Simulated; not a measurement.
Crystal: ScGa3.

```xyz
4
Lattice="4.0950 0.0000 0.0000 0.0000 4.0950 0.0000 0.0000 0.0000 4.0950" Properties=species:S:1:pos:R:3 pbc="T T T"
Ga    2.0475    2.0475    0.0000
Ga    2.0475    0.0000    2.0475
Ga    0.0000    2.0475    2.0475
Sc    0.0000    0.0000    0.0000
```

```yaml
Program: an electronic-structure code
Task: relaxation of cell and atoms
Functional: RPBE
Dispersion: D4
Potentials_or_basis: built-in PAW
Cutoff: "420 eV (not typed: the program's choice for these potentials)"
k_mesh: 7 × 7 × 7
Occupations: fermi-dirac, width 0.05 eV
Spin: no spin polarisation
```

At the start: volume 17.17 Å³/atom.

**Question.** Where does the relaxation end?

**Answer.** It ends after 5 steps and the volume is 16.26 Å³/atom (-5.3 %); space group Pm-3m (No. 221, to 0.05 Å).

The path:
| step | energy change (eV) | largest force (eV/Å) | volume (Å³) |
| --- | --- | --- | --- |
| 1 | 0.0000 | 0.0000 | 68.67 |
| 2 | -0.0400 | 0.0000 | 63.57 |
| 3 | -0.0483 | 0.0000 | 65.25 |
| 4 | -0.0485 | 0.0000 | 65.06 |
| 5 | -0.0469 | 0.0000 | 65.06 |

Final structure:
```
Ga Sc
1.0
     4.02188    0.00000    0.00000
     0.00000    4.02188    0.00000
     0.00000    0.00000    4.02188
Ga Sc
3 1
Cartesian
  2.0109 2.0109 0.0000
  2.0109 0.0000 2.0109
  0.0000 2.0109 2.0109
  0.0000 0.0000 0.0000
```

Caveat: the plane-wave basis is chosen anew once the cell has moved, so the energies of steps on either side of that aren't comparable; pairwise dispersion overbinds metals, which lowers pressure and volume; the PAW data sets come from PBE, with cores solved anew for the run's functional, which leaves a small shift of forces and pressure.

The RPBE+D4 cell relaxation behind this (4 atoms in its input) took 2.8 s of wall time on 2 threads of AMD EPYC 9R45 (Zen 5), with a peak memory of 0.46 GiB. Command: `dft run input.yaml --threads 2 --pin off --max-ram 5632MiB --backend cpu --events-out ev --progress --plain --runs-dir out`. The host was shared with other jobs. The program was a development build.
